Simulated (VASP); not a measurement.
# CdTe (P6_3mc) in VASP: a series of runs

The runs below take CdTe through single point, with PBEsol.

Everything below comes from runs of VASP 6.6.1. Logs are shortened: lines on timing, memory, paths and dates and some standing lists are left out, and cuts for length are marked.

## Step 1: The crystal as given

The structure is hexagonal, space group P6_3mc (No. 186). Conventional cell: a = 4.585 Å, b = 4.585 Å, c = 7.820 Å, α = 90.00°, β = 90.00°, γ = 120.00°. Around Cd (site symmetry 3m) lie 4 Te at 2.82 to 2.93 Å. Te (site symmetry 3m) is surrounded by 4 Cd at 2.82 to 2.93 Å.

Measurements of this composition are mostly on another form, of space group No. 216.

## Step 2: Single point, PBEsol

Input file INCAR:

```
SYSTEM = CdTe
ALGO     = Fast           ! electronic algorithm
EDIFF    = 1E-7           ! SCF threshold, eV
ENCUT    = 520            ! plane-wave cutoff, eV
GGA      = PS             ! functional
ISIF     = 2              ! what is computed and relaxed
ISMEAR   = 0              ! smearing method
LASPH    = .True.         ! aspherical terms in the spheres
LCHARG   = .False.        ! write CHGCAR
LREAL    = .False.        ! projectors in reciprocal space
LWAVE    = .False.        ! write WAVECAR
NBANDS   = 26             ! bands
NELM     = 100            ! most SCF steps
PREC     = Accurate       ! precision mode
SIGMA    = 0.05           ! smearing width, eV
```

Input file KPOINTS:

```
k-points
0
Gamma
  9 9 4
  0 0 0
```

Input file POSCAR:

```
CdTe
1.0
    4.5847289034      0.0000000000      0.0000000000
   -2.2923644517      3.9704916998      0.0000000000
    0.0000000000      0.0000000000      7.8201000000
Cd Te
2 2
Direct
    0.3333333333      0.6666666667      0.0002829620
    0.6666666667      0.3333333333      0.5002829620
    0.3333333333      0.6666666667      0.3747170380
    0.6666666667      0.3333333333      0.8747170380
```

Potentials or basis: VASP PAW PBE potentials, release 64 (Cd, Te).

On the command line:

```bash
$ cat potpaw_PBE.64/Cd/POTCAR potpaw_PBE.64/Te/POTCAR > POTCAR
$ mpirun -np 1 vasp_std > vasp.out
```

OUTCAR:

```text
SYSTEM = CdTe
   EDIFF = 1E-7
   ENCUT = 520
   GGA = PS
   ISIF = 2
   ISMEAR = 0
   LASPH = .True.
   LREAL = .False.
   NELM = 100
   PREC = Accurate

 ion  position               nearest neighbor table
   1  0.333  0.667  0.000-   4 2.82   4 2.82   4 2.82   3 2.93
   2  0.667  0.333  0.500-   3 2.82   3 2.82   3 2.82   4 2.93
   3  0.333  0.667  0.375-   2 2.82   2 2.82   2 2.82   1 2.93
   4  0.667  0.333  0.875-   1 2.82   1 2.82   1 2.82   2 2.93

  LATTYP: Found a hexagonal cell.
 ALAT       =     4.5847289034
 C/A-ratio  =     1.7056842759

  Lattice vectors:

 A1 = (   4.5847289034,   0.0000000000,   0.0000000000)
 A2 = (  -2.2923644517,   3.9704916998,   0.0000000000)
 A3 = (   0.0000000000,   0.0000000000,   7.8201000000)

Analysis of symmetry for initial positions (statically):
=====================================================================
 Subroutine PRICEL returns:
 Original cell was already a primitive cell.

 Routine SETGRP: Setting up the symmetry group for a
 hexagonal supercell.

 Subroutine GETGRP returns: Found 12 space group operations
 (whereof  6 operations were pure point group operations)
 out of a pool of 24 trial point group operations.

The static configuration has the point symmetry C_3v.
 The point group associated with its full space group is C_6v.

Analysis of symmetry for dynamics (positions and initial velocities):
=====================================================================
 Subroutine PRICEL returns:
 Original cell was already a primitive cell.

 Routine SETGRP: Setting up the symmetry group for a
 hexagonal supercell.

 Subroutine GETGRP returns: Found 12 space group operations
 (whereof  6 operations were pure point group operations)
 out of a pool of 24 trial point group operations.

The dynamic configuration has the point symmetry C_3v.
 The point group associated with its full space group is C_6v.

 Subroutine INISYM returns: Found 12 space group operations
 (whereof  6 operations are pure point group operations),
 and found     1 'primitive' translations

----------------------------------------------------------------------------------------

                                     Primitive cell

  volume of cell :     142.3542

  direct lattice vectors                    reciprocal lattice vectors
     4.584728903  0.000000000  0.000000000     0.218115405  0.125928988  0.000000000
    -2.292364452  3.970491700  0.000000000     0.000000000  0.251857975  0.000000000
     0.000000000  0.000000000  7.820100000     0.000000000  0.000000000  0.127875603

  length of vectors
     4.584728903  4.584728903  7.820100000     0.251857975  0.251857975  0.127875603

  position of ions in fractional coordinates (direct lattice)
     0.333333333  0.666666667  0.000282962
     0.666666667  0.333333333  0.500282962
     0.333333333  0.666666667  0.374717038
     0.666666667  0.333333333  0.874717038

  ion indices of the primitive-cell ions
   primitive index   ion index
                 1           1
                 2           2
                 3           3
                 4           4

----------------------------------------------------------------------------------------

 KPOINTS: k-points

Automatic generation of k-mesh.
 Grid dimensions read from file:
 generate k-points for:    9    9    4

 Generating k-lattice:

  Cartesian coordinates                     Fractional coordinates (reciprocal lattice)
     0.024235045  0.013992110  0.000000000     0.111111111  0.000000000  0.000000000
     0.000000000  0.027984219  0.000000000     0.000000000  0.111111111  0.000000000
     0.000000000  0.000000000  0.031968901     0.000000000  0.000000000  0.250000000

  Length of vectors
     0.027984219  0.027984219  0.031968901

  Shift w.r.t. Gamma in fractional coordinates (k-lattice)
     0.000000000  0.000000000  0.000000000

 Subroutine IBZKPT returns following result:
 ===========================================

 Found     36 irreducible k-points:

 Following reciprocal coordinates:
            Coordinates               Weight
  0.000000  0.000000  0.000000      1.000000
  0.111111 -0.000000  0.000000      6.000000
  0.222222  0.000000  0.000000      6.000000
  0.333333  0.000000  0.000000      6.000000
  0.444444  0.000000  0.000000      6.000000
  0.111111  0.111111  0.000000      6.000000
[... 16 lines left out ...]
  0.333333  0.222222  0.250000     24.000000
  0.333333  0.333333  0.250000      4.000000
 [... further k-points ...]
   k-points           NKPTS =     36   k-points in BZ     NKDIM =     36   number of bands    NBANDS=     26
   number of dos      NEDOS =    301   number of ions     NIONS =      4
   total plane-waves  NPLWV =  77760
   dimension x,y,z NGX =    36 NGY =   36 NGZ =   60
   dimension x,y,z NGXF=    72 NGYF=   72 NGZF=  120
   ions per type =               2   2
   NGX,Y,Z   is equivalent  to a cutoff of  13.05, 13.05, 12.76 a.u.
   NGXF,Y,Z  is equivalent  to a cutoff of  26.11, 26.11, 25.51 a.u.
 SYSTEM =  CdTe
   PREC   = accura    normal or accurate (medium, high low for compatibility)
   ISTART =      0    job   : 0-new  1-cont  2-samecut
   ICHARG =      2    charge: 1-file 2-atom 10-const
   ISPIN  =      1    spin polarized calculation?
   LNONCOLLINEAR =      F non collinear calculations
   LSORBIT =      F    spin-orbit coupling
   LASPH  =      T    aspherical Exc in radial PAW
   ENCUT  =  520.0 eV  38.22 Ry    6.18 a.u.   8.52  8.52 14.54*2*pi/ulx,y,z
   NELM   =    100;   NELMIN=  2; NELMDL= -5     # of ELM steps
   EDIFF  = 0.1E-06   stopping-criterion for ELM
   LREAL  =      F    real-space projection
   EDIFFG = 0.1E-05   stopping-criterion for IOM
   NSW    =      0    number of steps for IOM
   IBRION =     -1    ionic relax: 0-MD 1-quasi-New 2-CG
   NFREE  =      0    steps in history (QN), initial steepest desc. (CG)
   ISIF   =      2    stress and relaxation
   ISYM   =      2    0-nonsym 1-usesym 2-fastsym
   POTIM  = 0.5000    time-step for ionic-motion
   TEBEG  =    0.0;   TEEND  =   0.0 temperature during run
   PSTRESS=    0.0 pullay stress
   NELECT =      36.0000    total number of electrons
   NUPDOWN=      -1.0000    fix difference up-down
   EMIN   =  10.00;   EMAX   =-10.00  energy-range for DOS
   EFERMI =   0.00;   METHOD = LEGACY
   ISMEAR =     0;   SIGMA  =   0.05  broadening in eV -4-tet -1-fermi 0-gaus
   EFERMI_NEDOS =   21; number of points for ismear=-14 and -15
   IALGO  =     68    algorithm
   IMIX   =      4    mixing-type and parameters
     AMIX     =   0.40;   BMIX     =  1.00
     AMIX_MAG =   1.60;   BMIX_MAG =  1.00
  volume/ion in A,a.u.               =      35.59       240.16
  Fermi-wavevector in a.u.,A,eV,Ry     =   1.035267  1.956370 14.582413  1.071777
  Thomas-Fermi vector in A             =   2.169602
   LORBIT       =      0    0 simple, 1 ext, 2 COOP (PROOUT), +10 PAW based schemes
   GGA     = PS    functional components
   LHFCALC =     F    Hartree Fock is set to
   AEXX    =    0.0000 exact exchange contribution
   IVDW    =     0    specifies the selected vdW correction
   LEPSILON=     F    determine dielectric tensor
   LRPA    =     F    only Hartree local field effects (RPA)
 non-spin polarized calculation
 RMM-DIIS sequential band-by-band and
 Gauss-broadening in eV      SIGMA  =   0.05
  energy-cutoff  :      520.00
  volume of cell :      142.35
 maximum number of plane-waves:      3882
 NGX is ok and might be reduce to    36
   NGX = 17   NGY = 17   NGZ = 29

 number of electron      36.0000012 magnetization

 Free energy of the ion-electron system (eV)
  ---------------------------------------------------
  ext. energy  EPLUGINS =         0.00000000
  ---------------------------------------------------
  free energy    TOTEN  =       -10.91535557 eV

  energy without entropy =      -10.91535557  energy(sigma->0) =      -10.91535557

 E-fermi :   2.1397     XC(G=0):  -8.5787

 val. band max:        1.8746806202   @ k =   0.0000   0.0000   0.0000
 cond. band min:       2.4069910118   @ k =   0.0000   0.0000   0.0000
 fundamental gap:      0.5323103917
 Fermi energy:         2.1396991155

 k-point     1 :       0.0000    0.0000    0.0000
  band No.  band energies     occupation
      1      -9.1557      2.00000
      2      -8.8215      2.00000
      3      -6.3021      2.00000
      4      -6.3021      2.00000
      5      -6.2741      2.00000
      6      -6.2668      2.00000
[... 18 lines left out ...]
     25       7.5132      0.00000
     26       9.0087      0.00000

 k-point     2 :       0.1111   -0.0000    0.0000
  band No.  band energies     occupation
      1      -9.1156      2.00000
      2      -8.8009      2.00000
      3      -6.2932      2.00000
      4      -6.2775      2.00000
      5      -6.2640      2.00000
      6      -6.2558      2.00000
[... 18 lines left out ...]
     25       7.8252      0.00000
     26       8.5872      0.00000

 k-point     3 :       0.2222    0.0000    0.0000
  band No.  band energies     occupation
      1      -9.0111      2.00000
      2      -8.7515      2.00000
      3      -6.2724      2.00000
      4      -6.2524      2.00000
      5      -6.2281      2.00000
      6      -6.2150      2.00000
[... 18 lines left out ...]
     25       8.0642      0.00000
     26       8.5096      0.00000

 k-point     4 :       0.3333    0.0000    0.0000
  band No.  band energies     occupation
      1      -8.8853      2.00000
      2      -8.7025      2.00000
      3      -6.2523      2.00000
      4      -6.2356      2.00000
      5      -6.1976      2.00000
      6      -6.1715      2.00000
[... 18 lines left out ...]
     25       8.5190      0.00000
     26       9.0705      0.00000

 k-point     5 :       0.4444    0.0000    0.0000
  band No.  band energies     occupation
      1      -8.7946      2.00000
      2      -8.6800      2.00000
      3      -6.2417      2.00000
      4      -6.2269      2.00000
      5      -6.1791      2.00000
      6      -6.1412      2.00000
[... 18 lines left out ...]
     25       8.8221      0.00000
     26       9.9051      0.00000

 k-point     6 :       0.1111    0.1111    0.0000
  band No.  band energies     occupation
      1      -9.0432      2.00000
      2      -8.7660      2.00000
      3      -6.2791      2.00000
      4      -6.2578      2.00000
      5      -6.2344      2.00000
      6      -6.2297      2.00000
[... 427 lines left out ...]
 k-point    21 :       0.4444    0.1111    0.2500
  band No.  band energies     occupation
      1      -8.7520      2.00000
      2      -8.6884      2.00000
      3      -6.2341      2.00000
      4      -6.2131      2.00000
      5      -6.1852      2.00000
      6      -6.1643      2.00000
[... 18 lines left out ...]
     25       9.0857      0.00000
     26       9.5973      0.00000

 k-point    22 :       0.2222    0.2222    0.2500
  band No.  band energies     occupation
      1      -8.8035      2.00000
      2      -8.7043      2.00000
      3      -6.2438      2.00000
      4      -6.2144      2.00000
      5      -6.1900      2.00000
      6      -6.1789      2.00000
[... 18 lines left out ...]
     25       8.1261      0.00000
     26       8.9029      0.00000

 k-point    23 :       0.3333    0.2222    0.2500
  band No.  band energies     occupation
      1      -8.7360      2.00000
      2      -8.6867      2.00000
      3      -6.2395      2.00000
      4      -6.1965      2.00000
      5      -6.1836      2.00000
      6      -6.1669      2.00000
[... 18 lines left out ...]
     25       8.7669      0.00000
     26       8.9829      0.00000

 k-point    24 :       0.3333    0.3333    0.2500
  band No.  band energies     occupation
      1      -8.6971      2.00000
      2      -8.6971      2.00000
      3      -6.2405      2.00000
      4      -6.1821      2.00000
      5      -6.1748      2.00000
      6      -6.1748      2.00000
[... 18 lines left out ...]
     25       9.0823      0.00000
     26       9.0826      0.00000

 [... further k-points ...]
[... 5 lines left out ...]
  --------------------------------------------------------------------------------------
  -------------------------------------------------------------------------------------
  Total       -0.4141515     -0.4141515     -2.5593043      0.0000000      0.0000000      0.0000000
  in kB       -4.6612197     -4.6612197    -28.8046268      0.0000000      0.0000000      0.0000000
  external PRESSURE =     -12.7090221 kB  Pullay stress =       0.0000000 kB

 VOLUME and BASIS-vectors are now :
 -----------------------------------------------------------------------------
  energy-cutoff  :      520.00
  volume of cell :      142.35
      direct lattice vectors                 reciprocal lattice vectors
     4.584728903  0.000000000  0.000000000     0.218115405  0.125928988  0.000000000
    -2.292364452  3.970491700  0.000000000     0.000000000  0.251857975  0.000000000
     0.000000000  0.000000000  7.820100000     0.000000000  0.000000000  0.127875603

 POSITION                                       TOTAL-FORCE (eV/Angst)
 -----------------------------------------------------------------------------------
     -0.00000      2.64699      0.00221        -0.000000     -0.000000      0.168727
      2.29236      1.32350      3.91226         0.000000      0.000000      0.168727
     -0.00000      2.64699      2.93032        -0.000000      0.000000     -0.168727
      2.29236      1.32350      6.84037         0.000000     -0.000000     -0.168727
 -----------------------------------------------------------------------------------
    total drift:                               -0.000000     -0.000000     -0.000633

  FREE ENERGIE OF THE ION-ELECTRON SYSTEM (eV)
  ---------------------------------------------------
  free  energy   TOTEN  =       -10.9153555707 eV

  energy  without entropy=      -10.9153555707  energy(sigma->0) =      -10.91535557
```

Wall time 3.5 min (1 thread of Intel Xeon Platinum 8375C at 2.90GHz (Ice Lake), shared host); peak memory 0.33 GiB.

What came out:

* Free energy: -10.9154 eV
* Pressure: -1.3 GPa
* Largest force: 0.169 eV/Å
* Band gap on the k mesh: 0.53 eV, direct

Forces in eV/Å, atoms in the order of the input:
```
Cd   0.000  0.000  0.169
Cd   0.000  0.000  0.169
Te   0.000  0.000 -0.169
Te   0.000  0.000 -0.169
```

Caveat: the PAW data sets were made with another functional, which shifts forces and pressure a little; spin-orbit coupling is left out, which moves the levels of the heavy elements.

[end of part 1 of 2]
